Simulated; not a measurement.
## From the elastic tensor of GaIr at 25 GPa (stress–strain coefficients) to moduli and sound speeds

Method: DFT PBEsol, scalar-relativistic, plane waves, PAW. Settings: 420 eV plane-wave cutoff, Γ-centred 14×14×14 mesh, Fermi-Dirac smearing of 0.15 eV. No spin polarisation.

The structure is cubic, space group Pm-3m (No. 221). The conventional cell has a = 2.937 Å, b = 2.937 Å, c = 2.937 Å, α = 90.00°, β = 90.00°, γ = 90.00°. Ga (site symmetry m-3m) is surrounded by 8 Ir at 2.54 Å. Ir (site symmetry m-3m) is surrounded by 8 Ga at 2.54 Å.

In a metal, frequencies and elastic constants depend on the k mesh and the smearing, soft modes and shear constants most. Spin–orbit coupling is left out, which can shift energies with elements as heavy as these. Other phases may be more stable at this pressure.

Relaxed-ion constants (GPa, on the Cartesian axes of the calculation):
```
419.9 329.3 329.3   0.0   0.0   0.0
329.3 419.9 329.3   0.0   0.0   0.0
329.3 329.3 419.9   0.0   0.0   0.0
  0.0   0.0   0.0 123.6   0.0   0.0
  0.0   0.0   0.0   0.0 123.6   0.0
  0.0   0.0   0.0   0.0   0.0 123.6
```

Density 17.165 g/cm³; 2 atoms in 25.34 Å³.

The values that follow are for a polycrystal of randomly turned grains, by Hill's mean where one number stands. In a crystal this anisotropic the Voigt and Reuss bounds lie far apart, so Hill's mean and the sound speeds and Debye temperature from it are rough.

With S = C⁻¹: B_V = (C11+C22+C33+2(C12+C13+C23))/9, G_V = (C11+C22+C33−C12−C13−C23+3(C44+C55+C66))/15, 1/B_R = S11+S22+S33+2(S12+S13+S23), 15/G_R = 4(S11+S22+S33−S12−S13−S23)+3(S44+S55+S66); Hill is their mean. Then v_l = √((B+4G/3)/ρ), v_t = √(G/ρ), v_m = [(2/v_t³+1/v_l³)/3]^(−1/3) and Θ = (ħ/k_B)·v_m·(6π²n/V)^(1/3) for n atoms in the volume V; E = 9BG/(3B+G), ν = (3B−2G)/(2(3B+G)) and A^U = 5G_V/G_R + B_V/B_R − 6.

```
Bulk modulus, Voigt / Reuss / Hill          : 359.5 / 359.5 / 359.5 GPa
Shear modulus, Voigt / Reuss / Hill         : 92.3 / 73.1 / 82.7 GPa
Young's modulus                             : 230 GPa
Poisson ratio                               : 0.393
Pugh ratio B/G                              : 4.35
Universal anisotropy index                  : 1.31
Longitudinal and transverse sound speeds    : 5231 and 2195 m/s
Debye temperature from the mean sound speed : 317 K
```

Cost: 1 run of about 1 core-minutes, on Arm Neoverse V2 (shared hosts).